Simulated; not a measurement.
Input deck for the program, then the block of the output on the nuclei.

The cell is a computed structure from the Materials Project (it need not be an observed phase), atoms as given.

```yaml
crystal:
  lattice:
    - [6.962562, 0.0, 0.0]
    - [0.0, 6.962562, 0.0]
    - [0.0, 0.0, 11.341762]
  atoms:
    - { symbol: Sr, position: [0.0, 0.5, 0.992575] }
    - { symbol: Sr, position: [0.0, 0.5, 0.492575] }
    - { symbol: Sr, position: [0.181637, 0.181637, 0.25] }
    - { symbol: Sr, position: [0.181637, 0.818363, 0.75] }
    - { symbol: Sr, position: [0.318363, 0.318363, 0.75] }
    - { symbol: Sr, position: [0.318363, 0.681637, 0.25] }
    - { symbol: Sr, position: [0.5, 0.0, 0.507425] }
    - { symbol: Sr, position: [0.5, 0.0, 0.007425] }
    - { symbol: Sr, position: [0.681637, 0.318363, 0.25] }
    - { symbol: Sr, position: [0.681637, 0.681637, 0.75] }
    - { symbol: Sr, position: [0.818363, 0.818363, 0.25] }
    - { symbol: Sr, position: [0.818363, 0.181637, 0.75] }
    - { symbol: Ge, position: [0.0, 0.0, 0.0] }
    - { symbol: Ge, position: [0.0, 0.0, 0.5] }
    - { symbol: Ge, position: [0.5, 0.5, 0.0] }
    - { symbol: Ge, position: [0.5, 0.5, 0.5] }
    - { symbol: O, position: [0.0, 0.5, 0.255747] }
    - { symbol: O, position: [0.0, 0.5, 0.755747] }
    - { symbol: O, position: [0.139713, 0.141168, 0.902588] }
    - { symbol: O, position: [0.139713, 0.858832, 0.402588] }
    - { symbol: O, position: [0.141168, 0.139713, 0.597412] }
    - { symbol: O, position: [0.141168, 0.860287, 0.097412] }
    - { symbol: O, position: [0.358832, 0.360287, 0.402588] }
    - { symbol: O, position: [0.358832, 0.639713, 0.902588] }
    - { symbol: O, position: [0.360287, 0.358832, 0.097412] }
    - { symbol: O, position: [0.360287, 0.641168, 0.597412] }
    - { symbol: O, position: [0.5, 0.0, 0.244253] }
    - { symbol: O, position: [0.5, 0.0, 0.744253] }
    - { symbol: O, position: [0.639713, 0.358832, 0.597412] }
    - { symbol: O, position: [0.639713, 0.641168, 0.097412] }
    - { symbol: O, position: [0.641168, 0.639713, 0.402588] }
    - { symbol: O, position: [0.641168, 0.360287, 0.902588] }
    - { symbol: O, position: [0.858832, 0.139713, 0.097412] }
    - { symbol: O, position: [0.858832, 0.860287, 0.597412] }
    - { symbol: O, position: [0.860287, 0.141168, 0.402588] }
    - { symbol: O, position: [0.860287, 0.858832, 0.902588] }
kpoints:
  mp_grid: { grid: [3, 3, 2] }
scf:
  occupations: { method: fermi_dirac, width: 0.02 }
hamiltonian:
  xc: r2scan
  pseudopotentials: { kind: paw }
output:
  forces: true
  stress: true
  populations: true
  efg:
    quadrupole_moments_barn: { Sr: 0.305, Ge: -0.196, O: -0.02558 }
    contact_densities: true
  write_density: true
  write_potential: true
  elf: true
  volumetric_format: npy
```

```sh
dft run input.yaml --threads 1 --pin off --max-ram 2560MiB --backend cpu --events-out ev --progress --plain --runs-dir out
```

Of the output, the block on the nuclei alone is shown; the set-up, the SCF iterations, energies, forces and stress are cut. One atom of each set with nearly equal values is shown.

```
--- PAW observables at the nuclei: V_zz in 10²¹ V/m², potentials from the cell's mean, atoms counted from 1 ---
  atom   1  Sr V_zz =    -4.580655   η = 0.0000   by run symmetry: allowed   C_q = -33.7817 MHz
            electrostatic potential = -5509.530097 V   contact ρ = 400755.084680 e/Å³
  atom   3  Sr V_zz =    -8.668063   η = 0.1727   by run symmetry: allowed   C_q = -63.9258 MHz
            electrostatic potential = -5510.700432 V   contact ρ = 400757.424212 e/Å³
  atom  13  Ge V_zz =    -3.252396   η = 0.0000   by run symmetry: allowed   C_q = +15.4139 MHz
            electrostatic potential = -4322.700096 V   contact ρ = 210027.513591 e/Å³
  atom  17  O  V_zz =    +2.222426   η = 0.0000   by run symmetry: allowed   C_q = -1.3746 MHz
            electrostatic potential = -626.676460 V   contact ρ = 2151.990058 e/Å³
  atom  19  O  V_zz =    +7.749748   η = 0.2062   by run symmetry: allowed   C_q = -4.7934 MHz
            electrostatic potential = -624.549875 V   contact ρ = 2152.388302 e/Å³
```

Hardware: 1 thread of Arm Neoverse V2 (aarch64; 8 cores open to the job, memory cap 2.5 GiB, no GPU), a shared host with a load of 0.8 a core. Wall time 2.8 min, CPU time 2.8 min, peak memory 2.1 GiB.

The largest force is 0.4 eV/Å, so the atoms aren't at the calculated equilibrium and relaxing them would move these values. Without spin–orbit coupling (the program notes it for Sr) the gradients can shift by some per cent, and by up to a factor of two, as the program warns.
